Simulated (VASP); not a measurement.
# GaAs (P6_3mc) in VASP: further runs

One crystal, GaAs, is run at these levels: PBE, LDA; tasks: band structure, phonons, elastic constants.

Program: VASP 6.6.1. These are calculated values, not measurements. Logs are shortened: lines on timing, memory, paths and dates and some standing lists are left out, and cuts for length are marked.

## Step 1: The crystal as given

Symmetry: P6_3mc, No. 186, hexagonal system. The conventional cell has a = 3.994 Å, b = 3.994 Å, c = 6.586 Å, α = 90.00°, β = 90.00°, γ = 120.00°. As (site symmetry 3m) has 4 Ga at 2.45 to 2.46 Å as nearest neighbours. Around Ga (site symmetry 3m) lie 4 As at 2.45 to 2.46 Å.

Measurements of this composition are mostly on another form, of space group No. 216.

## Step 2: Band structure, PBE

The input, POSCAR:

```
GaAs
1.0
    3.9935904432      0.0000000000      0.0000000000
   -1.9967952216      3.4585507761      0.0000000000
    0.0000000000      0.0000000000      6.5861091900
As Ga
2 2
Direct
    0.6666666667      0.3333333333      0.8740159000
    0.3333333333      0.6666666667      0.3740159000
    0.6666666667      0.3333333333      0.4999841000
    0.3333333333      0.6666666667      0.9999841000
```

The input, INCAR.step1:

```
  PREC = Accurate
  ENCUT = 520
  EDIFF = 1E-6
  ISMEAR = -1
  SIGMA = 0.05
  LREAL = False
  LASPH = True
  NELM = 80
  ALGO = Normal
  ISIF = 2
  LWAVE = False
  LCHARG = True
  GGA = PE
  NBANDS = 26
```

The input, KPOINTS.step1:

```
Automatic mesh
0
Gamma
  8 8 4
```

The input, INCAR.step2:

```
  PREC = Accurate
  ENCUT = 520
  EDIFF = 1E-6
  ISMEAR = 0
  SIGMA = 0.05
  LREAL = False
  LASPH = True
  NELM = 80
  ALGO = Normal
  ISIF = 2
  LWAVE = False
  LCHARG = False
  GGA = PE
  NBANDS = 26
  ICHARG = 11
```

The input, KPOINTS.step2:

```
path GMKGALHA,LM,KH
10
line-mode
reciprocal
 0.0000000000  0.0000000000  0.0000000000  G
 0.5000000000  0.0000000000  0.0000000000  M

 0.5000000000  0.0000000000  0.0000000000  M
 0.3333333333  0.3333333333  0.0000000000  K

 0.3333333333  0.3333333333  0.0000000000  K
 0.0000000000  0.0000000000  0.0000000000  G

 0.0000000000  0.0000000000  0.0000000000  G
 0.0000000000  0.0000000000  0.5000000000  A

 0.0000000000  0.0000000000  0.5000000000  A
 0.5000000000  0.0000000000  0.5000000000  L

 0.5000000000  0.0000000000  0.5000000000  L
 0.3333333333  0.3333333333  0.5000000000  H

 0.3333333333  0.3333333333  0.5000000000  H
 0.0000000000  0.0000000000  0.5000000000  A

 0.5000000000  0.0000000000  0.5000000000  L
 0.5000000000  0.0000000000  0.0000000000  M

 0.3333333333  0.3333333333  0.0000000000  K
 0.3333333333  0.3333333333  0.5000000000  H
```

Potentials or basis: VASP PAW PBE potentials, release 64 (As, Ga_d).

Started as:

```sh
$ cat potpaw_PBE.64/As/POTCAR potpaw_PBE.64/Ga_d/POTCAR > POTCAR
$ cp INCAR.step1 INCAR
$ cp KPOINTS.step1 KPOINTS
$ mpirun -np 1 vasp_std > vasp.out
$ cp INCAR.step2 INCAR
$ cp KPOINTS.step2 KPOINTS
$ mpirun -np 1 vasp_std > vasp.out
```

OUTCAR:

```text
PREC = Accurate
   ENCUT = 520
   EDIFF = 1E-6
   ISMEAR = 0
   LREAL = False
   LASPH = True
   NELM = 80
   ISIF = 2
   GGA = PE
   ICHARG = 11

 ion  position               nearest neighbor table
   1  0.667  0.333  0.874-   4 2.45   4 2.45   4 2.45   3 2.46
   2  0.333  0.667  0.374-   3 2.45   3 2.45   3 2.45   4 2.46
   3  0.667  0.333  0.500-   2 2.45   2 2.45   2 2.45   1 2.46
   4  0.333  0.667  1.000-   1 2.45   1 2.45   1 2.45   2 2.46

  LATTYP: Found a hexagonal cell.
 ALAT       =     3.9935904432
 C/A-ratio  =     1.6491699096

  Lattice vectors:

 A1 = (   3.9935904432,   0.0000000000,   0.0000000000)
 A2 = (  -1.9967952216,   3.4585507761,   0.0000000000)
 A3 = (   0.0000000000,   0.0000000000,   6.5861091900)

Analysis of symmetry for initial positions (statically):
=====================================================================
 Subroutine PRICEL returns:
 Original cell was already a primitive cell.

 Routine SETGRP: Setting up the symmetry group for a
 hexagonal supercell.

 Subroutine GETGRP returns: Found 12 space group operations
 (whereof  6 operations were pure point group operations)
 out of a pool of 24 trial point group operations.

The static configuration has the point symmetry C_3v.
 The point group associated with its full space group is C_6v.

Analysis of symmetry for dynamics (positions and initial velocities):
=====================================================================
 Subroutine PRICEL returns:
 Original cell was already a primitive cell.

 Routine SETGRP: Setting up the symmetry group for a
 hexagonal supercell.

 Subroutine GETGRP returns: Found 12 space group operations
 (whereof  6 operations were pure point group operations)
 out of a pool of 24 trial point group operations.

The dynamic configuration has the point symmetry C_3v.
 The point group associated with its full space group is C_6v.

 Subroutine INISYM returns: Found 12 space group operations
 (whereof  6 operations are pure point group operations),
 and found     1 'primitive' translations

----------------------------------------------------------------------------------------

                                     Primitive cell

  volume of cell :      90.9676

  direct lattice vectors                    reciprocal lattice vectors
     3.993590443  0.000000000  0.000000000     0.250401240  0.144569223  0.000000000
    -1.996795222  3.458550776  0.000000000     0.000000000  0.289138447  0.000000000
[... 109 lines left out ...]
   LREAL  =      F    real-space projection
   EDIFFG = 0.1E-04   stopping-criterion for IOM
   NSW    =      0    number of steps for IOM
   IBRION =     -1    ionic relax: 0-MD 1-quasi-New 2-CG
   NFREE  =      0    steps in history (QN), initial steepest desc. (CG)
   ISIF   =      2    stress and relaxation
   ISYM   =      2    0-nonsym 1-usesym 2-fastsym
   POTIM  = 0.5000    time-step for ionic-motion
   TEBEG  =    0.0;   TEEND  =   0.0 temperature during run
   PSTRESS=    0.0 pullay stress
   NELECT =      36.0000    total number of electrons
   NUPDOWN=      -1.0000    fix difference up-down
   EMIN   =  10.00;   EMAX   =-10.00  energy-range for DOS
   EFERMI =   0.00;   METHOD = LEGACY
   ISMEAR =     0;   SIGMA  =   0.05  broadening in eV -4-tet -1-fermi 0-gaus
   EFERMI_NEDOS =   21; number of points for ismear=-14 and -15
   IALGO  =     38    algorithm
   IMIX   =      4    mixing-type and parameters
     AMIX     =   0.40;   BMIX     =  1.00
     AMIX_MAG =   1.60;   BMIX_MAG =  1.00
  volume/ion in A,a.u.               =      22.74       153.47
  Fermi-wavevector in a.u.,A,eV,Ry     =   1.201933  2.271323 19.655549  1.444642
  Thomas-Fermi vector in A             =   2.337728
   LORBIT       =      0    0 simple, 1 ext, 2 COOP (PROOUT), +10 PAW based schemes
   GGA     = PE    functional components
   LHFCALC =     F    Hartree Fock is set to
   AEXX    =    0.0000 exact exchange contribution
   IVDW    =     0    specifies the selected vdW correction
   LEPSILON=     F    determine dielectric tensor
   LRPA    =     F    only Hartree local field effects (RPA)
 non-spin polarized calculation
 Gauss-broadening in eV      SIGMA  =   0.05
  energy-cutoff  :      520.00
  volume of cell :       90.97
 maximum number of plane-waves:      2485
 NGX is ok and might be reduce to    30

 number of electron      35.9999964 magnetization

 Free energy of the ion-electron system (eV)
  ---------------------------------------------------
  ext. energy  EPLUGINS =         0.00000000
  ---------------------------------------------------
  free energy    TOTEN  =       -14.93630414 eV

  energy without entropy =      -14.93630414  energy(sigma->0) =      -14.93630414

 E-fermi :   4.2084     XC(G=0):  -9.5524

 val. band max:        3.9671015346   @ k =   0.0000   0.0000   0.0000
 cond. band min:       4.4382653729   @ k =   0.0000   0.0000   0.0000
 fundamental gap:      0.4711638383
 Fermi energy:         4.2083708816

 k-point     1 :       0.0000    0.0000    0.0000
  band No.  band energies     occupation
      1     -11.0096      2.00000
      2     -10.9329      2.00000
      3     -10.9298      2.00000
      4     -10.9298      2.00000
      5     -10.9174      2.00000
      6     -10.9174      2.00000
[... 1149 lines left out ...]
     25       9.7467      0.00000
     26       9.7467      0.00000

 [... further k-points ...]

------------------------ aborting loop because EDIFF is reached ----------------------------------------

  FORCE on cell =-STRESS in cart. coord.  units (eV):
  Direction    XX          YY          ZZ          XY          YZ          ZX
  --------------------------------------------------------------------------------------
  -------------------------------------------------------------------------------------
  Total        3.9025311      3.9025311      1.4584534      0.0000000      0.0000000      0.0000000
  in kB       68.7337998     68.7337997     25.6871855      0.0000000      0.0000000      0.0000000
  external PRESSURE =      54.3849283 kB  Pullay stress =       0.0000000 kB

 VOLUME and BASIS-vectors are now :
 -----------------------------------------------------------------------------
  energy-cutoff  :      520.00
  volume of cell :       90.97
      direct lattice vectors                 reciprocal lattice vectors
     3.993590443  0.000000000  0.000000000     0.250401240  0.144569223  0.000000000
    -1.996795222  3.458550776  0.000000000     0.000000000  0.289138447  0.000000000
     0.000000000  0.000000000  6.586109190     0.000000000  0.000000000  0.151834713

 POSITION                                       TOTAL-FORCE (eV/Angst)
 -----------------------------------------------------------------------------------
      1.99680      1.15285      5.75636        -0.000000     -0.000000     -0.218705
     -0.00000      2.30570      2.46331         0.000000     -0.000000     -0.218705
      1.99680      1.15285      3.29295         0.000000     -0.000000      0.218705
     -0.00000      2.30570      6.58600        -0.000000      0.000000      0.218705
 -----------------------------------------------------------------------------------
    total drift:                               -0.000000     -0.000000     -0.052803

  FREE ENERGIE OF THE ION-ELECTRON SYSTEM (eV)
  ---------------------------------------------------
  free  energy   TOTEN  =       -14.9363041431 eV

  energy  without entropy=      -14.9363041431  energy(sigma->0) =      -14.93630414
```

OUTCAR.step1:

```text
PREC = Accurate
   ENCUT = 520
   EDIFF = 1E-6
   ISMEAR = -1
   LREAL = False
   LASPH = True
[... 1105 lines left out ...]
     -0.00000      2.30570      2.46331         0.000000      0.000000     -0.014827
      1.99680      1.15285      3.29295         0.000000      0.000000      0.014827
     -0.00000      2.30570      6.58600        -0.000000     -0.000000      0.014827
 -----------------------------------------------------------------------------------
    total drift:                               -0.000000     -0.000000      0.000131

  FREE ENERGIE OF THE ION-ELECTRON SYSTEM (eV)
  ---------------------------------------------------
  free  energy   TOTEN  =       -16.4644927098 eV

  energy  without entropy=      -16.4644332863  energy(sigma->0) =      -16.46446300
```

Wall time 88 s (1 thread of AMD EPYC 9R45 (Zen 5), shared host); peak memory 0.28 GiB.

Results:

- Band gap on the k mesh: 0.47 eV, direct
- Band gap along the path: 0.47 eV, direct

Levels at the corners of the path, in eV from the valence-band top:
```csv
point,band 15,band 16,band 17,band 18,band 19,band 20,band 21,band 22
Γ,-1.25,-0.18,0.00,0.00,0.47,0.70,3.48,3.48
M,-4.11,-2.72,-2.42,-1.22,1.32,2.29,3.79,4.55
M,-4.11,-2.72,-2.42,-1.22,1.32,2.29,3.79,4.55
K,-4.53,-3.07,-3.07,-2.83,2.22,4.70,4.70,6.29
K,-4.53,-3.07,-3.07,-2.83,2.22,4.70,4.70,6.29
Γ,-1.25,-0.18,0.00,0.00,0.47,0.70,3.48,3.48
Γ,-1.25,-0.18,0.00,0.00,0.47,0.70,3.48,3.48
A,-0.71,-0.71,-0.71,-0.71,1.43,1.43,4.29,4.29
A,-0.71,-0.71,-0.71,-0.71,1.43,1.43,4.29,4.29
L,-2.21,-2.21,-2.10,-2.10,1.28,1.28,2.91,2.91
L,-2.21,-2.21,-2.10,-2.10,1.28,1.28,2.91,2.91
H,-3.85,-3.85,-1.75,-1.75,2.04,2.04,4.73,4.73
H,-3.85,-3.85,-1.75,-1.75,2.04,2.04,4.73,4.73
A,-0.71,-0.71,-0.71,-0.71,1.43,1.43,4.29,4.29
L,-2.21,-2.21,-2.10,-2.10,1.28,1.28,2.91,2.91
M,-4.11,-2.72,-2.42,-1.22,1.32,2.29,3.79,4.55
K,-4.53,-3.07,-3.07,-2.83,2.22,4.70,4.70,6.29
H,-3.85,-3.85,-1.75,-1.75,2.04,2.04,4.73,4.73
```

Caveat: the log is that of the step along the path at fixed density, whose energy, stress, charges and moments have no meaning. Expect the measured gap to be larger: semilocal functionals such as PBE lack the derivative discontinuity.

## Step 3: Band structure, PBE

POSCAR is that of step 2.

The input, INCAR.step1:

```
PREC = Accurate ; ENCUT = 520
EDIFF = 1E-6 ; ISMEAR = -1
SIGMA = 0.05 ; LREAL = False
LASPH = True ; NELM = 80
ALGO = Fast ; ISIF = 2
LWAVE = False ; LCHARG = True
GGA = PE
```

The input, KPOINTS.step1:

```
regular mesh
0
Gamma
  8 8 4
```

The input, INCAR.step2:

```
PREC = Accurate ; ENCUT = 520
EDIFF = 1E-6 ; ISMEAR = 0
SIGMA = 0.05 ; LREAL = False
LASPH = True ; NELM = 80
ALGO = Fast ; ISIF = 2
LWAVE = False ; LCHARG = False
GGA = PE ; ICHARG = 11
```

KPOINTS.step2 is that of step 2.

Potentials or basis: VASP PAW PBE potentials, release 54 (As, Ga_d).

Started as:

```sh
$ cat potpaw_PBE.54/As/POTCAR potpaw_PBE.54/Ga_d/POTCAR > POTCAR
$ cp INCAR.step1 INCAR
$ cp KPOINTS.step1 KPOINTS
$ mpirun -np 1 vasp_std > vasp.out
$ cp INCAR.step2 INCAR
$ cp KPOINTS.step2 KPOINTS
$ mpirun -np 1 vasp_std > vasp.out
```

It took 5.3 min on 1 thread of AMD EPYC 7R43 (Zen 3), shared host; peak memory 0.27 GiB.

It converged, with:

```yaml
Band_gap_on_the_k_mesh: 0.47 eV, direct
Band_gap_along_the_path: 0.47 eV, direct
```

Levels at the corners of the path, in eV from the valence-band top:
```tsv
point	band 16	band 17	band 18	band 19	band 20	band 21
Γ	-0.18	0.00	0.00	0.47	0.70	3.48
M	-2.72	-2.42	-1.22	1.32	2.29	3.79
M	-2.72	-2.42	-1.22	1.32	2.29	3.79
K	-3.07	-3.07	-2.83	2.22	4.70	4.71
K	-3.07	-3.07	-2.83	2.22	4.70	4.71
Γ	-0.18	0.00	0.00	0.47	0.70	3.48
Γ	-0.18	0.00	0.00	0.47	0.70	3.48
A	-0.71	-0.71	-0.71	1.43	1.43	4.29
A	-0.71	-0.71	-0.71	1.43	1.43	4.29
L	-2.21	-2.10	-2.10	1.28	1.28	2.91
L	-2.21	-2.10	-2.10	1.28	1.28	2.91
H	-3.85	-1.75	-1.75	2.04	2.04	4.73
H	-3.85	-1.75	-1.75	2.04	2.04	4.73
A	-0.71	-0.71	-0.71	1.43	1.43	4.29
L	-2.21	-2.10	-2.10	1.28	1.28	2.91
M	-2.72	-2.42	-1.22	1.32	2.29	3.79
K	-3.07	-3.07	-2.83	2.22	4.70	4.71
H	-3.85	-1.75	-1.75	2.04	2.04	4.73
```

Caveat: the log is that of the step along the path at fixed density, whose energy, stress, charges and moments have no meaning. As with any semilocal functional, this PBE gap is likely too small.

[end of part 1 of 3]
